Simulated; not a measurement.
Runs of the program on HgSe. Symmetry: F-43m, No. 216, cubic system. The conventional cell has a = 6.078 Å, b = 6.078 Å, c = 6.078 Å, α = 90.00°, β = 90.00°, γ = 90.00°. Hg (site symmetry -43m) has 4 Se at 2.63 Å as nearest neighbours. Se (site symmetry -43m) is surrounded by 4 Hg at 2.63 Å.

```csv
task,level,potentials or basis,spin,cell,k mesh,cutoff (eV),smearing,atoms under strain,driver,mesh quality,gap on the mesh (eV),pressure (GPa),largest force (eV/Å)
ladder of functionals,PBE,NC,off,as given,8 × 8 × 8,1170,methfessel-paxton 0.1 eV,-,-,not flagged,none,4.7,-
elastic constants,LDA,built-in PAW,"SOC, no magnetisation",as given,6 × 6 × 6,420,fermi-dirac 0.1 eV,relaxed,-,not flagged,none,-1.0,-
density of states,B3LYP+D3(BJ)+ATM,built-in PAW,"SOC, no magnetisation",as given,4 × 4 × 4,420,methfessel-paxton 0.1 eV,-,chain,coarse,none,(a),-
single point,r2SCAN,built-in PAW,"SOC, no magnetisation","atoms moved at random, drawn with an rms of 0.02 Å",6 × 6 × 6,500,gaussian 0.01 eV,-,-,not flagged,0.01,2.4,0.09
single point,r2SCAN,built-in PAW,"SOC, no magnetisation","atoms moved at random, drawn with an rms of 0.02 Å",6 × 6 × 6,500,gaussian 0.01 eV,-,calculator,not flagged,-,2.4,0.09
```

Task: Fill in the values left out.

Result: (a) 1.8.

Caveats: some runs use coarse meshes; the PAW data sets come from PBE, with cores solved anew for the run's functional, which leaves a small shift of forces and pressure (some runs); elastic constants of metals need much finer meshes, so these are rough (some runs); the potentials were made for another functional, which shifts forces and pressure (some runs); pairwise dispersion overbinds metals, which lowers pressure and volume (some runs); the thresholds are loose for stress (some runs); the PAW data sets were made with another functional, which shifts forces and pressure a little (some runs).

A k mesh can miss the band edges, and rows without SOC leave out spin-orbit coupling on Hg, Se.

A gap of «none» marks a metal or a gap under the smearing width.

Time and hardware: 5 timed runs behind this (inputs of 2 atoms) took 11 s to 3.1 min of wall time each (median 66 s), on 1 to 2 threads of Arm Neoverse V1 or Arm Neoverse V2. Of these: r2SCAN single point with spin-orbit coupling (2 runs), 60 to 66 s each on 2 threads; LDA elastic-constant run with spin-orbit coupling, 3.1 min on one thread. Launch command of the longest: `dft run input.yaml --threads 1 --pin off --max-ram 2560MiB --backend cpu --events-out ev --progress --plain --runs-dir out`. The times give a sense of scale, and aren't a controlled comparison. The hosts were shared, so the times are rough. The program was a development build.
